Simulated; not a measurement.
**Substitutions in Hf**

Theory: DFT PBE, scalar-relativistic, plane waves, PAW. Run with 420 eV cutoff, 15×15×8 k-mesh, Gaussian smearing of 0.10 eV, no spin polarisation.

Starting point, cell and atoms relaxed:

```
Hf
1.0
     3.20521    0.00000    0.00000
    -1.60260    2.77579    0.00000
     0.00000    0.00000    5.06734
Hf
2
Direct
  0.33333 0.66667 0.25000
  0.66667 0.33333 0.75000
```

Each substitution replaces an element on all its sites; cell and atoms are then relaxed within the symmetry of the start. The crystals needn't be the stable forms of their compositions. Mesh and smearing follow each crystal's size and gap, and all runs are without spin polarisation.

Energies of formation count from the elements' standard states in the same functional (gases as molecules, bromine and mercury as crystals, carbon as graphite, phosphorus as black phosphorus), at zero temperature and without zero-point motion.

Spin-orbit coupling is left out, which matters for the bands and energies of heavy elements.

Problem. Rank these by volume per atom, smallest first.
A. Mn (Hf→Mn)
B. Sn (Hf→Sn)
C. Hf (the start)
D. Ta (Hf→Ta)
E. Zr (Hf→Zr)

Solution. A (10.71 Å³), D (18.73 Å³), C (22.54 Å³), E (23.39 Å³), B (27.78 Å³).

Problem. Rank them by formation energy in this structure, most negative first. Some lie within 10 meV/atom of each other, which is a tie at this accuracy.
A. Zr (Hf→Zr)
B. Hf (the start)
C. Sn (Hf→Sn)
D. Ta (Hf→Ta)
E. Mn (Hf→Mn)

Solution. B (-0.001 eV/atom), A (-0.001 eV/atom), C (0.057 eV/atom), E (0.074 eV/atom), D (0.279 eV/atom).

Run times: 10 of the runs behind this took 5.4 to 96 s of wall time each (median 21 s), on 1 to 10 threads of various Arm Neoverse and Intel Xeon processors (where recorded). Launch command of the longest: `dft run input.yaml --threads 10 --pin off --max-ram 40960MiB --backend cpu --events-out ev --progress --plain --runs-dir out`. Some hosts were shared with other jobs. The program was a development build.
